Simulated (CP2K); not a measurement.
# SnP under changes of volume

One of the cells (22.385 Å³/atom); the others are scaled copies at fixed shape and fractional positions:

```xyz
2
Lattice="4.0727 0.0000 0.0000 0.4508 4.0477 0.0000 -2.2618 -2.0238 2.7158" Properties=species:S:1:pos:R:3 pbc="T T T"
Sn    0.0028    0.0025    0.0000
P     2.5847    2.3128    0.0000
```

The cell comes from a database or a generator and needn't be the stable form of this composition.

| Item | Value |
| --- | --- |
| Program | CP2K 2026.2 |
| Functional | PBEsol |
| Dispersion | D4 |
| Potentials or basis | POTENTIAL_UZH Sn GTH-PBE-q4, P GTH-PBE-q5; TZVP-MOLOPT-PBE-GTH basis |
| Density cutoff | 6123 eV |
| k mesh | 10 × 10 × 10 |
| Occupations | fermi-dirac, width 0.05 eV |
| Spin | no spin polarisation |

| volume (Å³/atom) | energy over the lowest point (meV/atom) | pressure (GPa) | largest force (eV/Å) |
| --- | --- | --- | --- |
| 21.042 | ? | ? | ? |
| 21.489 | 10.06 | 3.6 | 0.314 |
| 21.937 | 2.62 | 1.8 | 0.255 |
| 22.385 | 0.00 | 0.2 | 0.198 |
| 22.832 | 1.69 | -1.3 | 0.144 |
| 23.280 | 7.23 | -2.6 | 0.093 |
| 23.728 | 16.20 | -3.8 | 0.044 |

Problem. What does the run at 21.042 Å³/atom give?

Solution. Energy over the lowest point 22.92 meV/atom; pressure 5.6 GPa; largest force 0.377 eV/Å.

Worked out: A Birch-Murnaghan fit of order 3 (a polynomial in V^(-2/3)) to the other rows has its minimum at 22.42 Å³/atom with B0 = V·E''(V) = 76 GPa and B' = 4.7 at fixed shape and positions, which overstates the stiffness. It gives 22.88 meV/atom at 21.042 Å³/atom, against the run's 22.92, and -dE/dV = 5.6 GPa, against 5.6.

Energies are extrapolated to zero smearing.

Caveats: the potentials were made for another functional, which shifts forces and pressure; the basis of atomic orbitals isn't converged, which shifts pressures, moduli and gaps; pairwise dispersion overbinds metals, which lowers pressure and volume.

Timing: 7 timed runs behind this (PBEsol+D4 single point; inputs of 2 atoms) took 25 to 31 s of wall time each (median 27 s), on one thread of Arm Neoverse V1. Launch command: `OMP_NUM_THREADS=1 cp2k.psmp -i snp_eos.inp -o snp_eos.out`. The hosts were shared, so the times are rough.
